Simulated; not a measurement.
SiC (Moissanite 3C):

```
Si C
1.0
     0.00000    2.17900    2.17900
     2.17900    0.00000    2.17900
     2.17900    2.17900    0.00000
Si C
1 1
Direct
  0.00000 0.00000 0.00000
  0.75000 0.75000 0.75000
```

Base run:

| Quantity | Value |
| --- | --- |
| Program | unnamed code |
| Functional | HSE06 |
| Potentials or basis | all-electron PAW datasets made for the crystal |
| Cutoff | 430 eV (chosen from the basis error) |
| k mesh | 8 × 8 × 8 |
| Occupations | fermi-dirac, width 0.05 eV |
| Spin | no spin polarisation |

Its results: band gap on the k mesh 2.23 eV, indirect (least direct gap 5.72 eV); pressure -1.5 GPa.

Q: The run is repeated on the same cell with these changes: functional from HSE06 to PBE0. What comes out?

A: Band gap on the k mesh 2.95 eV, indirect (least direct gap 6.45 eV); pressure -1.6 GPa.

A k mesh can miss the band edges.

Timing: of two timed runs behind this (inputs of 2 atoms), the shorter needed 6.3 min of wall time and the longer 6.4 min, on one thread of Intel Xeon Platinum 8259CL (Skylake/Cascade Lake). The hosts were shared, and the program was a development build.
